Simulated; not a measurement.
**ZrMnP (Pnma): equation of state**

One table from this session's results is given with a row withheld; the runs are named, their logs left out.

Computed with an electronic-structure code (DFT PBE, scalar-relativistic, plane waves, PAW, unless a step's input says otherwise).

Spin polarisation is switched off on purpose; where the compound carries moments, volume, stiffness and gap are then not the real material's.

### Starting point

It takes space group Pnma (No. 62, orthorhombic). The conventional cell has a = 6.238 Å, b = 3.814 Å, c = 7.197 Å, α = 90.00°, β = 90.00°, γ = 90.00°. Around Zr (site symmetry m) lie 5 P at 2.68 to 2.75 Å and 6 Mn at 2.84 to 2.95 Å. Mn (site symmetry m) has 4 P at 2.31 to 2.47 Å as nearest neighbours. P (site symmetry m) has 4 Mn at 2.31 to 2.47 Å and 5 Zr at 2.68 to 2.75 Å as nearest neighbours.

Coordinates:

```
Zr Mn P
1.0
     6.23760    0.00000    0.00000
     0.00000    3.81385    0.00000
     0.00000    0.00000    7.19724
Zr Mn P
4 4 4
Cartesian
  0.0971 0.9535 2.2738
  3.2159 0.9535 1.3249
  3.0217 2.8604 5.8724
  6.1405 2.8604 4.9235
  5.2895 2.8604 0.4377
  4.0669 0.9535 4.0363
  2.1707 2.8604 3.1609
  0.9481 0.9535 6.7595
  4.9102 0.9535 6.3562
  1.7914 0.9535 4.4397
  1.3274 2.8604 0.8411
  4.4462 2.8604 2.7576
```

An earlier run at PBE left this cell at 14.268 Å³/atom and 0.00 GPa (6×10×6 mesh).

Volume factors to run: 0.980, 1.020, 0.960, 1.040.

Set-up of the first run:

input.yaml reads:

```yaml
crystal:
  lattice:
    - [6.1957359201, 0.0, 0.0]
    - [0.0, 3.7882516026, 0.0]
    - [0.0, 0.0, 7.1489311118]
  atoms:
    - { symbol: Zr, position: [0.0155648377, 0.25, 0.3159212543] }
    - { symbol: Zr, position: [0.5155648377, 0.25, 0.1840787457] }
    - { symbol: Zr, position: [0.4844351623, 0.75, 0.8159212543] }
    - { symbol: Zr, position: [0.9844351623, 0.75, 0.6840787457] }
    - { symbol: Mn, position: [0.8479950024, 0.75, 0.0608165343] }
    - { symbol: Mn, position: [0.6520049976, 0.25, 0.5608165343] }
    - { symbol: Mn, position: [0.3479950024, 0.75, 0.4391834657] }
    - { symbol: Mn, position: [0.1520049976, 0.25, 0.9391834657] }
    - { symbol: P, position: [0.7871995574, 0.25, 0.8831404281] }
    - { symbol: P, position: [0.2871995574, 0.25, 0.6168595719] }
    - { symbol: P, position: [0.2128004426, 0.75, 0.1168595719] }
    - { symbol: P, position: [0.7128004426, 0.75, 0.3831404281] }
basis:
  ecutwfc: 420
  ecutrho_ratio: 4
kpoints:
  mp_grid: { grid: [6, 10, 6] }
hamiltonian:
  xc: pbe
scf:
  occupations: { method: gaussian, width: 0.05 }
output:
  forces: true
  stress: true
  eigenvalues: true
relax:
  f_tol: 0.01
  max_steps: 40
  cell: { stress_tol: 0.1, fix: [volume] }
```

Started as:

```console
$ dft run input.yaml --threads 4 --pin off --max-ram 10240MiB --backend cpu --events-out ev --progress --plain --runs-dir out
```

Steps of the session up to this table: Scaling the volume by 0.980; Scaling the volume by 1.020; Scaling the volume by 0.960; Volume × 1.040.

One table of the session follows, with a row left open; its other results are not shown here.

It belongs to the step «The fit». 

```
volume (Å³/atom)  energy (meV/atom)  pressure (GPa)
          13.697              15.17            8.83
          13.983               3.66            4.18
          14.268               0.00            0.00
          14.553                  ?               ?
          14.839              13.13           -7.11
```

**Question.** Estimate the row for volume (Å³/atom) = 14.553.

Worked estimate for «energy (meV/atom)». A straight line through the neighbours (14.268, 0.00) and (14.839, 13.13) gives 0.00 + (13.13 − 0.00) × (14.553 − 14.268) / (14.839 − 14.268) = 6.55; a parabola fitted to 3 rows on both sides gives 3.14.

As computed: energy (meV/atom): 3.41; pressure (GPa): -3.75. In «energy (meV/atom)» the line misses by +3.14 and the parabola by -0.27.

Run times: 5 of the runs behind this (inputs of 12 atoms) needed 65 to 78 s of wall time each (median 73 s), on 4 threads of Intel Xeon 6975P-C (Granite Rapids). The hosts were shared, and the program was a development build.
